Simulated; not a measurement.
Input and command of a calculation (plane waves; scalar-relativistic PAW potentials unless the input names others):

```yaml
crystal:
  lattice:
    - [-2.8500701807, 0.0, 0.0]
    - [0.0, 4.9364663581, 0.0]
    - [1.4250350903, -2.4682331791, -4.6373162797]
  atoms:
    - { symbol: Al, position: [0.143607615, 0.7809235552, 0.25] }
    - { symbol: Al, position: [0.643607615, 0.2809235552, 0.25] }
    - { symbol: Al, position: [0.856392385, 0.2190764448, 0.75] }
    - { symbol: Al, position: [0.356392385, 0.7190764448, 0.75] }
basis:
  ecutwfc: 420
kpoints:
  mp_grid: { grid: [22, 22, 22] }
hamiltonian:
  xc: pbesol
scf:
  occupations: { method: gaussian, width: 0.15 }
  mixing: { algorithm: anderson, beta: 1.0, ndim: 1, preconditioner: none }
  max_iter: 60
output:
  forces: true
  eigenvalues: true
  stress: true
```

```bash
dft run input.yaml --threads 2 --pin off --max-ram 5120MiB --backend cpu --events-out ev --progress --plain --runs-dir out
```

Abridged log:
```
Basis set: ecut = 420 eV, 1263 PW (Γ), exchange–correlation on 40×72×80 points (8 copies of the dense FFT grid, shifted against one another)
Bands: 10, of which v1, the nominal top of the filled ones, is band 6 counted from 1 (5 counted from 0)
Symmetry: 8 space group operations
k-points: 2796 of 10648
SCF iter   1: F=—  HF=-2098.047912 eV  |F-HF|=—  |Δ(HF+E_count)|=         —  Δρ=1.97e-3  dr2=2.97e-3  ethr=1.77e-3  ⟨swp⟩=6.4  Hψ=224567  notcnv=0
SCF iter   2: F=—  HF=-2098.047145 eV  |F-HF|=—  |Δ(HF+E_count)|=   7.67e-4  Δρ=4.79e-4  dr2=2.02e-4  ethr=2.48e-5  ⟨swp⟩=2.3  Hψ=67417  notcnv=0
SCF iter   3: F=—  HF=-2098.047076 eV  |F-HF|=—  |Δ(HF+E_count)|=   6.95e-5  Δρ=1.22e-4  dr2=1.29e-5  ethr=1.69e-6  ⟨swp⟩=2.2  Hψ=44595  notcnv=0
SCF iter   4: F=—  HF=-2098.047112 eV  |F-HF|=—  |Δ(HF+E_count)|=   3.63e-5  Δρ=3.15e-5  dr2=8.64e-7  ethr=1.08e-7  ⟨swp⟩=2.2  Hψ=44650  notcnv=0
SCF iter   5: F=-2098.047112 eV  HF=-2098.047112 eV  |F-HF|=2.68e-8  |Δ(HF+E_count)|=   2.90e-7  Δρ=8.24e-6  dr2=5.88e-8  ethr=8.33e-10  ⟨swp⟩=5.3  Hψ=140594  notcnv=0
SCF 1 converged in 5 iterations: F = -2098.047112 eV  dr2 = 5.88e-8
SCF converged after 5 iterations
Stability not checked: this state was not tested for a lower state beside it, because the mixer in use, unlike msr1, does not test its closes by its own steps (another_mixer; see scf.mixing.algorithm and scf.lower_state_search)
Free energy (F): -2098.047112 eV
Harris-Foulkes:  -2098.047112 eV  (|F-HF|=2.68e-8)
Internal energy: -2098.029017 eV  (E = F + TS)
E sigma→0 (E₀):  -2098.038064 eV
Entropy (-TS):   -0.018094 eV (-4.524 meV/atom)
Fermi energy:    7.995975 eV
--- Forces (eV/Å), atoms counted from 1 ---
  atom   1  Al     0.08771178     0.11675762     0.00000000
  atom   2  Al     0.08771178     0.11675762     0.00000000
  atom   3  Al    -0.08771178    -0.11675762     0.00000000
  atom   4  Al    -0.08771178    -0.11675762     0.00000000
--- Stress (GPa, compression-positive) ---
       -0.411732      -0.172239       0.000000
       -0.172239      -0.135672       0.000000
        0.000000       0.000000       1.145929
  P = ⅓ Tr σ = 0.1995 GPa (1.995 kbar)
```

One setting here is unusual or wrong in general: mixing far too strong (scf.mixing: not typed → {"algorithm": "anderson", "beta": 1.0, "ndim": 1, "preconditioner": "none"}). For this cell it did little harm to the result: the run converged in 5 SCF iterations (reference: 6) with an energy at zero smearing within 0.01 meV/atom of the reference's, pressure 0.20 GPa, largest force 0.146 eV/Å, no gap on the mesh. A reference run from the same start on usual settings converged with pressure 0.20 GPa, largest force 0.146 eV/Å, no gap on the mesh.

The run took 95 s on 2 threads of AMD EPYC (Zen 3), on a shared host, peak memory 1.8 GiB.